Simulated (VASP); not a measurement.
HfPbO3:

```
CELL_PARAMETERS angstrom
4.15548 0.00000 0.00000
0.00000 4.15548 0.00000
0.00000 0.00000 4.15548
ATOMIC_POSITIONS crystal
Pb 0.00000 0.00000 0.00000
Hf 0.50000 0.50000 0.50000
O 0.50000 0.50000 0.00000
O 0.50000 0.00000 0.50000
O 0.00000 0.50000 0.50000
```

The cell comes from a database or a generator and needn't be the stable form of this composition.

- Program: VASP 6.6.1
- Task: relaxation of cell and atoms
- Functional: PBEsol
- Potentials or basis: VASP PAW PBE potentials, release 64 (Pb_d, Hf_pv, O)
- Cutoff: 600 eV
- k mesh: 6 × 6 × 6
- Occupations: gaussian, width 0.02 eV
- Spin: no spin polarisation

At the start: pressure -6.0 GPa; volume 14.35 Å³/atom.

Question: How do energy, volume and symmetry change on relaxing?

Answer: Over 3 steps the energy falls by 9.8 meV/atom and the volume is 13.85 Å³/atom (-3.5 %); space group Pm-3m (No. 221, to 0.05 Å).

Step by step:
| step | energy change (eV) | largest force (eV/Å) | pressure (GPa) | volume (Å³) |
| --- | --- | --- | --- | --- |
| 1 | 0.0000 | 0.0000 | -6.00 | 71.76 |
| 2 | 0.0255 | 0.0000 | 8.53 | 66.32 |
| 3 | -0.0490 | 0.0000 | 0.02 | 69.25 |

Final structure:
```xyz
5
Lattice="4.1065 0.0000 0.0000 0.0000 4.1065 0.0000 0.0000 0.0000 4.1065" Properties=species:S:1:pos:R:3 pbc="T T T"
Pb    0.0000    0.0000    0.0000
Hf    2.0532    2.0532    2.0532
O     2.0532    2.0532    0.0000
O     2.0532    0.0000    2.0532
O     0.0000    2.0532    2.0532
```

Caveat: the PAW data sets were made with another functional, which shifts forces and pressure a little.

The PBEsol cell relaxation behind this (5 atoms in its input) took 80 s on 2 MPI ranks of Intel Xeon Platinum 8259CL (Skylake/Cascade Lake). Launch command: `mpirun -np 2 vasp_std > vasp.out`. The host was shared, so the time is rough.
